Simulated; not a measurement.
The system is MgTe.

```
CELL_PARAMETERS angstrom
0.00000 2.97240 2.97240
2.97240 0.00000 2.97240
2.97240 2.97240 0.00000
ATOMIC_POSITIONS crystal
Te 0.50000 0.50000 0.50000
Mg 0.00000 0.00000 0.00000
```

The cell comes from a database or a generator and needn't be the stable form of this composition.

- Program: an electronic-structure code
- Task: relaxation of cell and atoms
- Functional: revPBE
- Dispersion: D4
- Potentials or basis: built-in PAW
- Cutoff: 420 eV (not typed: the program's choice for these potentials)
- k mesh: 8 × 8 × 8
- Occupations: fermi-dirac, width 0.05 eV
- Spin: no spin polarisation

At the start: volume 26.26 Å³/atom.

Where does the relaxation end?

It ends after 4 steps and the volume is 25.43 Å³/atom (-3.2 %); space group Fm-3m (No. 225, to 0.05 Å).

Step by step:
```tsv
step	energy change (eV)	largest force (eV/Å)	volume (Å³)
1	0.0000	0.0000	52.52
2	-0.0078	0.0000	50.25
3	-0.0088	0.0000	50.86
4	-0.0087	0.0000	50.86
```

Final structure:
```xyz
2
Lattice="0.0000 2.9407 2.9407 2.9407 0.0000 2.9407 2.9407 2.9407 0.0000" Properties=species:S:1:pos:R:3 pbc="T T T"
Te    2.9407    2.9407    2.9407
Mg    0.0000    0.0000    0.0000
```

Caveat: the plane-wave basis is chosen anew once the cell has moved, so the energies of steps on either side of that aren't comparable; the PAW data sets come from PBE, with cores solved anew for the run's functional, which leaves a small shift of forces and pressure.

Run time: the revPBE+D4 cell relaxation behind this (2 atoms in its input) needed 2.3 s on 2 threads of Intel Xeon 6975P-C (Granite Rapids), with a peak memory of 0.39 GiB. The command was `dft run input.yaml --threads 2 --pin off --max-ram 5632MiB --backend cpu --events-out ev --progress --plain --runs-dir out`. The host was shared with other jobs. The program was a development build.
